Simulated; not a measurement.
Input deck for the program, then the block of the output on the nuclei.

The cell is a computed structure from the Materials Project (it need not be an observed phase), taken as it stands.

```yaml
crystal:
  lattice:
    - [7.3909374, 0.0, 0.0]
    - [0.0, 7.39842722, 0.0]
    - [0.0, 0.0, 9.6367719]
  atoms:
    - { symbol: H, position: [0.5, 0.5, 0.0] }
    - { symbol: H, position: [0.0, 0.0, 0.5] }
    - { symbol: H, position: [0.0, 0.0, 0.0] }
    - { symbol: H, position: [0.5, 0.5, 0.5] }
    - { symbol: H, position: [0.32838566, 0.65550685, 0.90948917] }
    - { symbol: H, position: [0.17161434, 0.84449315, 0.40948917] }
    - { symbol: H, position: [0.82838566, 0.84449315, 0.09051083] }
    - { symbol: H, position: [0.67161434, 0.65550685, 0.59051083] }
    - { symbol: H, position: [0.67161434, 0.34449315, 0.09051083] }
    - { symbol: H, position: [0.82838566, 0.15550685, 0.59051083] }
    - { symbol: H, position: [0.17161434, 0.15550685, 0.90948917] }
    - { symbol: H, position: [0.32838566, 0.34449315, 0.40948917] }
    - { symbol: H, position: [0.26836965, 0.58274209, 0.06477583] }
    - { symbol: H, position: [0.23163035, 0.91725791, 0.56477583] }
    - { symbol: H, position: [0.76836965, 0.91725791, 0.93522417] }
    - { symbol: H, position: [0.73163035, 0.58274209, 0.43522417] }
    - { symbol: H, position: [0.73163035, 0.41725791, 0.93522417] }
    - { symbol: H, position: [0.76836965, 0.08274209, 0.43522417] }
    - { symbol: H, position: [0.23163035, 0.08274209, 0.06477583] }
    - { symbol: H, position: [0.26836965, 0.41725791, 0.56477583] }
    - { symbol: H, position: [0.4249859, 0.73971773, 0.05038607] }
    - { symbol: H, position: [0.0750141, 0.76028227, 0.55038607] }
    - { symbol: H, position: [0.9249859, 0.76028227, 0.94961393] }
    - { symbol: H, position: [0.5750141, 0.73971773, 0.44961393] }
    - { symbol: H, position: [0.5750141, 0.26028227, 0.94961393] }
    - { symbol: H, position: [0.9249859, 0.23971773, 0.44961393] }
    - { symbol: H, position: [0.0750141, 0.23971773, 0.05038607] }
    - { symbol: H, position: [0.4249859, 0.26028227, 0.55038607] }
    - { symbol: I, position: [0.0, 0.49996612, 0.75] }
    - { symbol: I, position: [0.5, 3.388e-05, 0.25] }
    - { symbol: I, position: [0.0, 0.50003388, 0.25] }
    - { symbol: I, position: [0.5, 0.99996612, 0.75] }
    - { symbol: "N", position: [0.37592805, 0.62420923, 0.00581333] }
    - { symbol: "N", position: [0.12407195, 0.87579077, 0.50581333] }
    - { symbol: "N", position: [0.87592805, 0.87579077, 0.99418667] }
    - { symbol: "N", position: [0.62407195, 0.62420923, 0.49418667] }
    - { symbol: "N", position: [0.62407195, 0.37579077, 0.99418667] }
    - { symbol: "N", position: [0.87592805, 0.12420923, 0.49418667] }
    - { symbol: "N", position: [0.12407195, 0.12420923, 0.00581333] }
    - { symbol: "N", position: [0.37592805, 0.37579077, 0.50581333] }
kpoints:
  mp_grid: { grid: [4, 4, 3] }
scf:
  occupations: { method: fermi_dirac, width: 0.02 }
hamiltonian:
  xc: r2scan
  pseudopotentials: { kind: paw }
output:
  forces: true
  stress: true
  populations: true
  efg:
    quadrupole_moments_barn: { H: 0.00285783, I: -0.68822, "N": 0.02044 }
    contact_densities: true
  write_density: true
  write_potential: true
  elf: true
  volumetric_format: npy
```

```sh
dft run input.yaml --threads 1 --pin off --max-ram 2560MiB --backend cpu --events-out ev --progress --plain --runs-dir out
```

Of the output, the block on the nuclei alone is shown; the set-up, the SCF iterations, energies, forces and stress are cut. One atom of each set with nearly equal values is shown.

```
--- PAW observables at the nuclei: V_zz in 10²¹ V/m², potentials from the cell's mean, atoms counted from 1 ---
  atom   1  H  V_zz =    -0.227960   η = 0.0186   by run symmetry: allowed   C_q = -0.0158 MHz
            electrostatic potential = -33.078290 V   contact ρ = 2.189962 e/Å³
  atom   5  H  V_zz =    +3.424910   η = 0.0457   by run symmetry: allowed   C_q = +0.2367 MHz
            electrostatic potential = -33.965996 V   contact ρ = 3.073041 e/Å³
  atom  13  H  V_zz =    +3.223173   η = 0.0637   by run symmetry: allowed   C_q = +0.2227 MHz
            electrostatic potential = -33.979229 V   contact ρ = 3.040001 e/Å³
  atom  21  H  V_zz =    +3.268628   η = 0.0567   by run symmetry: allowed   C_q = +0.2259 MHz
            electrostatic potential = -33.979577 V   contact ρ = 3.047042 e/Å³
  atom  29  I  V_zz =    +4.520652   η = 0.4179   by run symmetry: allowed   C_q = -75.2286 MHz
            electrostatic potential = -8882.058444 V   contact ρ = 1602942.576449 e/Å³
  atom  33  N  V_zz =    -4.813979   η = 0.0569   by run symmetry: allowed   C_q = -2.3792 MHz
            electrostatic potential = -506.189346 V   contact ρ = 1408.308280 e/Å³
```

Hardware: 1 thread of Arm Neoverse V1 (aarch64; 8 cores open to the job, memory cap 2.5 GiB, no GPU), a shared host with a load of 0.7 a core. Wall time 3.9 min, CPU time 3.9 min, peak memory 2 GiB.

Without spin–orbit coupling the gradients at and beside I can be off by some per cent, at some sites by more. With these PAW files V_zz is typically within 2 to 3 % of all-electron values, but misses above 10 % occur on I. The lattice is static: at room temperature NH₃ may turn and average the couplings of its hydrogen.
